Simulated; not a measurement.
# CaHBr (P4/nmm): settings compared, part 2 of 2

## (3) Relaxation of cell and atoms, PBE

input.yaml reads:

```yaml
crystal:
  lattice:
    - [3.858, 0.0, 0.0]
    - [0.0, 3.858, 0.0]
    - [0.0, 0.0, 7.911]
  atoms:
    - { symbol: Br, position: [0.5, 0.0, 0.33] }
    - { symbol: Br, position: [0.0, 0.5, 0.67] }
    - { symbol: Ca, position: [0.5, 0.0, 0.86] }
    - { symbol: Ca, position: [0.0, 0.5, 0.14] }
    - { symbol: H, position: [0.5, 0.5, 0.0] }
    - { symbol: H, position: [0.0, 0.0, 0.0] }
hamiltonian:
  xc: pbe
  pseudopotentials: { kind: paw }
kpoints:
  mp_grid: { grid: [7, 7, 4] }
scf:
  occupations: { method: fermi_dirac, width: 0.05 }
output:
  forces: true
  stress: true
  eigenvalues: true
  write_density: true
  write_potential: true
  elf: true
  volumetric_format: npy
relax:
  f_tol: 0.01
  max_steps: 40
  cell: { stress_tol: 0.05 }
```

Potentials or basis: built-in PAW.

Started as:

```bash
> dft run input.yaml --threads 2 --pin off --max-ram 5632MiB --backend cpu --events-out ev --progress --plain --runs-dir out
```

Standard output:

```text
Warning: RAYON_NUM_THREADS=2 ignored (pool sized by the plan → 2); use --threads N
Engine: dft, x86_64-unknown-linux-gnu
Pseudopotentials: kind: paw
Pseudopotential: Br, paw, valence charge 7, recommended cutoff 420 eV (normal), Br.paw
Pseudopotential: Ca, paw, valence charge 10, recommended cutoff 420 eV (normal), Ca.paw
Pseudopotential: H, paw, valence charge 1, recommended cutoff 420 eV (normal), H.paw
Functional definition: PBE
  parameter kappa = 0.804
  parameter beta = 0.06672455060314922
  exchange = pbe_x(kappa = kappa, mu = beta*pi^2/3)
  correlation = pbe_c(beta = beta)
Crystal: 6 atoms, lattice volume = 117.749 Å³
Basis set: ecut = 420 eV, 2323 PW (Γ), exchange–correlation on 54×54×108 points (8 copies of the dense FFT grid, shifted against one another)
Bands: 24, of which v1, the nominal top of the filled ones, is band 18 counted from 1 (17 counted from 0)
Symmetry: 16 space group operations
Space group: P4/nmm (ITA 129), of the structure as read, at distance tolerance 4.9e-5 Å
k-points: 30 of 196
Non-local potential: Br, projectors of the file, l = 0: 2, l = 1: 2, l = 2: 2
Non-local potential: Ca, projectors of the file, l = 0: 3, l = 1: 2, l = 2: 2
[... 192 lines left out ...]
  atom   1  Br     0.00000000     0.00000000    -0.00032427
  atom   2  Br     0.00000000     0.00000000     0.00032427
  atom   3  Ca    -0.00000000     0.00000000     0.00042303
  atom   4  Ca     0.00000000     0.00000000    -0.00042303
  atom   5  H      0.00000000     0.00000000     0.00000000
  atom   6  H      0.00000000     0.00000000    -0.00000000
  max |Σ_I F_I| component: 3.25e-19 eV/Å
--- Stress (GPa, compression-positive) ---
        0.000342       0.000000       0.000000
        0.000000       0.000342       0.000000
        0.000000       0.000000       0.000294
  P = ⅓ Tr σ = 0.0003 GPa (0.003 kbar)
--- Band table (eV; the first three rows and the last of 30) ---
  k-point 0: bands = ["-35.9932", "-35.9757", "-17.1056", "-16.9940", "-16.9645", "-16.9645", "-16.9211", "-16.9211", "-10.5563", "-10.4872", "-0.7458", "1.2899", "2.0765", "2.0765", "2.0989", "2.1323", "2.1323", "2.8118", "7.0465", "7.9138", "8.3439", "8.3629", "8.3629", "8.3769"]
  k-point 1: bands = ["-35.9932", "-35.9757", "-17.1056", "-16.9941", "-16.9645", "-16.9645", "-16.9211", "-16.9211", "-10.5478", "-10.4958", "-0.7028", "1.0180", "2.0695", "2.0695", "2.1396", "2.1396", "2.4074", "2.8121", "7.0374", "7.5635", "8.2042", "8.3623", "8.3623", "8.6165"]
  k-point 2: bands = ["-35.9932", "-35.9757", "-17.1055", "-16.9942", "-16.9645", "-16.9645", "-16.9211", "-16.9211", "-10.5343", "-10.5094", "-0.6544", "0.8198", "2.0637", "2.0637", "2.1456", "2.1456", "2.6432", "2.8123", "7.0285", "7.2663", "8.2873", "8.3617", "8.3617", "8.5826"]
  k-point 29: bands = ["-35.9719", "-35.9710", "-17.0820", "-17.0779", "-17.0211", "-17.0114", "-16.9953", "-16.9883", "-10.1887", "-10.1869", "0.5597", "0.5939", "0.6269", "0.6838", "1.4055", "1.5840", "1.9595", "2.0401", "7.5881", "7.6290", "8.6712", "8.9013", "9.8361", "9.8482"]
--- Relaxed structure (11 steps of the walk, 11 accepted, 2 SCFs on fresh bases) ---
  F+E_penalty+E_count = -9239.89401727 eV   max|allowed force component| = 4.230e-4 eV/Å   (the final SCF, on the basis selected at the relaxed cell)
  cell:  # Å, volume = 133.2852 Å³
    - [3.8340502927012547, 3.9201449233286285e-34, 0.0]
    - [3.991204952150295e-34, 3.8340502927012547, 0.0]
    - [0.0, 0.0, 9.067058717776797]
  atoms:
    - { symbol: Br, position: [0.5000000000000001, -4.290036407355566e-36, 0.2945803969322324] }
    - { symbol: Br, position: [-4.225035855728971e-36, 0.5000000000000001, 0.7054196030677677] }
    - { symbol: Ca, position: [0.5000000000000001, 6.630056265913159e-36, 0.8570195880575766] }
    - { symbol: Ca, position: [1.4495123012731724e-35, 0.5000000000000001, 0.14298041194242364] }
    - { symbol: H, position: [0.5000000000000001, 0.5000000000000001, 7.309330788255951e-20] }
    - { symbol: H, position: [4.550038613861979e-37, -2.925024823196984e-36, 7.309330788256058e-20] }
```

rho_z.tsv:

```text
# z_ang	rho[e/angstrom^3]
# format = dft-planar-average/11
# lattice	3.834050293	0.000000000	0.000000000
# lattice	0.000000000	3.834050293	0.000000000
# lattice	0.000000000	0.000000000	9.067058718
# sites	6
# site	35	1.917025146	0.000000000	2.670977756
# site	35	0.000000000	1.917025146	6.396080962
# site	20	1.917025146	0.000000000	7.770646927
# site	20	0.000000000	1.917025146	1.296411791
# site	1	1.917025146	1.917025146	0.000000000
# site	1	0.000000000	-0.000000000	0.000000000
0.000000	2.190099e-1
0.141673	2.072656e-1
0.283346	1.866560e-1
0.425018	1.799378e-1
0.566691	2.033629e-1
0.708364	2.666510e-1
[... 56 lines left out ...]
8.783713	1.866560e-1
8.925386	2.072656e-1
```

v_z.tsv:

```text
# z_ang	v_es[eV]	v_tot[eV]
# format = dft-planar-average/11
# xc	pbe
# density_cutoff_ev	1680
# datasets	Br=:simpson_from_first_knot:soft	Ca=:simpson_from_first_knot:soft	H=:simpson_from_first_knot:soft
# lattice	3.834050293	0.000000000	0.000000000
# lattice	0.000000000	3.834050293	0.000000000
# lattice	0.000000000	0.000000000	9.067058718
# sites	6
# site	35	1.917025146	0.000000000	2.670977756
# site	35	0.000000000	1.917025146	6.396080962
# site	20	1.917025146	0.000000000	7.770646927
# site	20	0.000000000	1.917025146	1.296411791
# site	1	1.917025146	1.917025146	0.000000000
# site	1	0.000000000	-0.000000000	0.000000000
0.000000	3.215327e0	-5.461293e0
0.141673	3.580395e0	-5.063359e0
0.283346	4.254270e0	-4.319506e0
0.425018	4.398213e0	-4.112036e0
0.566691	3.580684e0	-4.975391e0
0.708364	2.238879e0	-6.492854e0
[... 56 lines left out ...]
8.783713	4.254270e0	-4.319506e0
8.925386	3.580395e0	-5.063359e0
```

Run time: 2.1 min. Hardware: 2 threads of Intel Xeon at 2.50GHz (Skylake/Cascade Lake), shared host; peak memory 0.45 GiB.

What came out:

* Free energy: -9239.8940 eV
* Relaxed volume: 22.21 Å³/atom
* Relaxed cell: a = 3.834 Å, b = 3.834 Å, c = 9.067 Å, α = 90.00°, β = 90.00°, γ = 90.00°
* Space group after relaxing (to 0.05 Å): P4/nmm (No. 129)
* Energy gained by relaxing: 41.6 meV/atom
* Ionic steps: 13
* Pressure after relaxing: 0.0 GPa
* Band gap on the k mesh: 4.22 eV, direct

The path:
| step | energy change (eV) | largest force (eV/Å) | volume (Å³) |
| --- | --- | --- | --- |
| 1 | 0.0000 | 1.1412 | 117.75 |
| 2 | -0.1904 | 0.3302 | 121.43 |
| 3 | -0.2188 | 0.0392 | 122.56 |
| 4 | -0.2313 | 0.1019 | 124.06 |
| 5 | -0.2395 | 0.0934 | 126.47 |
| 6 | -0.2426 | 0.0082 | 128.96 |
| 7 | -0.2428 | 0.0006 | 129.75 |
| 8 | -0.2427 | 0.0018 | 130.30 |
| 9 | -0.2485 | 0.0012 | 130.30 |
| 10 | -0.2488 | 0.0048 | 131.91 |
| 11 | -0.2487 | 0.0062 | 133.07 |
| 12 | -0.2486 | 0.0003 | 133.29 |
| 13 | -0.2494 | 0.0004 | 133.29 |

Final structure:
```
CELL_PARAMETERS angstrom
3.83405 0.00000 0.00000
0.00000 3.83405 0.00000
0.00000 0.00000 9.06706
ATOMIC_POSITIONS crystal
Br 0.50000 0.00000 0.29458
Br 0.00000 0.50000 0.70542
Ca 0.50000 0.00000 0.85702
Ca 0.00000 0.50000 0.14298
H 0.50000 0.50000 0.00000
H 0.00000 0.00000 0.00000
```

Levels at points of the mesh, in eV from the valence-band top:
```csv
k point,band 16,band 17,band 18,band 19,band 20,band 21
"(0.00, 0.00, 0.00)",-0.68,-0.68,0.00,4.23,5.10,5.53
"(0.00, 0.00, -0.50)",-0.67,-0.17,0.00,4.22,4.45,5.47
```

Caveat: odd divisions of the mesh miss points on the zone boundary, where band edges often lie, so the gap on the mesh can be too wide; the plane-wave basis is chosen anew once the cell has moved, so the energies of steps on either side of that aren't comparable. Zero-point motion and thermal expansion aren't in these numbers.
